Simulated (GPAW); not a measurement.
Here is a GPAW 26.7.0 calculation.

File run.py:

```python
from ase import Atoms
from ase.eos import EquationOfState
from ase.io import Trajectory
from ase.units import GPa
from gpaw import GPAW, PW, setup_paths

setup_paths.insert(0, '.')

atoms = Atoms(['Pd', 'Ti'],
              cell=[[2.81470904, 0.0, 0.0],
                    [0.0, 2.81470904, 0.0],
                    [0.0, 0.0, 3.86576424]],
              scaled_positions=[[0.5, 0.5, 0.5],
                                [0.0, 0.0, 0.0]],
              pbc=True)

traj = Trajectory('eos.traj', 'w')
volumes, energies = [], []
for x in [0.94, 0.96, 0.98, 1.0, 1.02, 1.04, 1.06]:
    a = atoms.copy()
    a.set_cell(atoms.cell * x**(1 / 3), scale_atoms=True)
    calc = GPAW(mode=PW(600),
                xc='PBEsol',
                kpts={'size': (9, 9, 7), 'gamma': True},
                occupations={'name': 'fermi-dirac', 'width': 0.05},
                nbands=27,
                convergence={'density': 1e-05, 'energy': 1e-05},
                maxiter=150,
                txt=f'eos-{x:.2f}.txt')
    a.calc = calc
    energies.append(a.get_potential_energy(force_consistent=True))
    volumes.append(a.get_volume())
    p = -a.get_stress()[:3].mean() / GPa
    calc.write(f'eos-{x:.2f}.gpw')
    traj.write(a)
    print(f'{x:.2f} {volumes[-1]:10.4f} A^3 {energies[-1]:14.6f} eV {p:9.3f} GPa', flush=True)

v0, e0, B = EquationOfState(volumes, energies, eos='birchmurnaghan').fit()
print(f'V0 = {v0:.4f} A^3, E0 = {e0:.6f} eV, B0 = {B / GPa:.2f} GPa')
```

Potentials or basis: PAW data sets generated in the run's folder for this functional, pw.

Command:

```console
$ gpaw-setup -f PBEsol Pd Ti
$ OMP_NUM_THREADS=1 python run.py
```

What does it give for the bulk modulus at fixed shape and positions?

175 GPa.

Estimate the pressure derivative of the bulk modulus.

4.7.

What does it give for the equilibrium volume?

15.00 Å³/atom.

Energy against volume, from the lowest point:
| volume (Å³/atom) | energy (meV/atom) |
| --- | --- |
| 14.395 | 14.63 |
| 14.701 | 3.49 |
| 15.007 | 0.00 |
| 15.313 | 3.34 |
| 15.620 | 12.81 |
| 15.926 | 27.69 |
| 16.232 | 47.37 |

Caveat: the cell was scaled at fixed shape and fractional positions, which overstates the stiffness of a crystal with free parameters, most of all of layers and chains.

The PBEsol equation of state behind this (2 atoms in its input) took 4.7 min of wall time on one thread of Arm Neoverse V1. The host was shared with other jobs, which can slow a run.
